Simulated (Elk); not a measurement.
An Elk run on Cu with settings drawn from a wide range, so not all are converged; totals and levels move with the basis, and no second program has checked them. All numbers below come from DFT, Wu-Cohen GGA, all-electron APW+lo, Dirac cores, scalar-relativistic bands (Elk 11.2.3 with local patches). Elk's input is in atomic units.

Command: `OMP_NUM_THREADS=1 elk` The run took about 42 s on 1 thread of a shared machine.

```
tasks
  0
  110
  115

xctype
  26

rgkmax
  7

gmaxvr
  12

lmaxapw
  9

lmaxo
  8

lmaxi
  4

nrmtscf
  2

nempty
  12

epspot
  1e-06

epsengy
  1e-05

maxscl
  60

swidth
  0.008

stype
  1

lradstp
  2

mixtype
  3

hmaxvr
  4

nxlo
  1

tforce
  .true.

lorbcnd
  .true.

sppath
  './'

avec
  0.00000000000 3.41567997026 3.41567997026
  3.41567997026 0.00000000000 3.41567997026
  3.41567997026 3.41567997026 0.00000000000

atoms
  1
  'Cu.in'
  1
  0.000000000000 0.000000000000 0.000000000000   0.000 0.000 0.000

ngridk
  13 13 13
```

Muffin-tin radii in the species files: Cu 2.11 bohr.

The cell comes from COD entry 9012043, which wasn't checked; take it as a given geometry.

Q: What does the run give?

A: It converged; total energy -1654.5940 Ha, charge error 0.0006 e; sphere charges Cu 27.61 e; gap none; Cu core levels 1s 8844.7, 2s 1060.1, 2p1/2 928.9, 2p3/2 908.4, 3s 112.5 eV below the Fermi level; 17 SCF iterations.
